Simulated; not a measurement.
Runs of the program on TaCuN2. It takes space group R-3m (No. 166, trigonal). Conventional cell: a = 3.136 Å, b = 3.136 Å, c = 17.438 Å, α = 90.00°, β = 90.00°, γ = 120.00°. Ta (site symmetry -3m) has 6 N at 1.99 Å as nearest neighbours. Around Cu (site symmetry -3m) lie 2 N at 2.08 Å. N (site symmetry 3m) has 3 Ta at 1.99 Å and 1 Cu at 2.08 Å as nearest neighbours.

```tsv
level	spin	U	fixed moment (μB)	hubbard projectors	double counting	gap on the mesh (eV)	pressure (GPa)	moment (μB)	largest force (eV/Å)
PBE	collinear, random start	-	-	-	-	1.09	(b)	0.00	(c)
LDA+U	collinear, ferromagnetic start	Cu d U = 5 eV, Ta d U = 5 eV	-	ortho-atomic (the default)	fll (the default)	1.31	17.4	0.00	6.10
LDA+U	collinear, ferromagnetic start	Cu d U = 4 eV, Ta d U = 4 eV	4	ortho-atomic (the default)	fll (the default)	-	32.1	4.00	4.54
PBE+U	collinear, program default start	Cu d U = 7 eV, Ta d U = 7 eV	-	ortho-atomic (the default)	fll (the default)	1.53	31.8	0.00	6.30
LDA+U	collinear, random start	Cu d U = 4 eV, Ta d U = 4 eV	-	ortho-atomic (the default)	fll (the default)	1.25	16.3	0.00	(a)
```

Alike in all rows: task single point; potentials or basis built-in PAW; cell as given; k mesh 7 × 7 × 7; cutoff (eV) 420; smearing gaussian 0.05 eV.

Problem. Estimate the missing entries.

Solution. (a) 6.14; (b) 24.3; (c) 6.57.

Caveats: forces of over 1 eV/Å show positions far from the minimum, so gaps and moduli don't describe the material at rest; odd divisions of the mesh miss points on the zone boundary, where band edges often lie, so the gap on the mesh can be too wide (some runs); spin-orbit coupling is left out, which moves the levels of the heavy elements (some runs); the magnetic or orbital state may not be the lowest (some runs); the starting moments weren't kept (some runs); the PAW data sets come from PBE, with cores solved anew for the run's functional, which leaves a small shift of forces and pressure (some runs); the pressure on the cell as given is tens of GPa (some runs).

A k mesh can miss the band edges, and the runs leave out spin-orbit coupling on Ta.

Wall time of the runs with 4 atoms in the input: PBE+U single point, 5.7 s; PBE single point, 6.7 s; LDA+U single point (3 runs), 7.5 to 49 s each. They ran on 2 threads of Arm Neoverse V1. Launch command: `dft run input.yaml --threads 2 --pin off --max-ram 5632MiB --backend cpu --events-out ev --progress --plain --runs-dir out`. The times give a sense of scale, and aren't a controlled comparison. The hosts were shared, and the program was a development build.
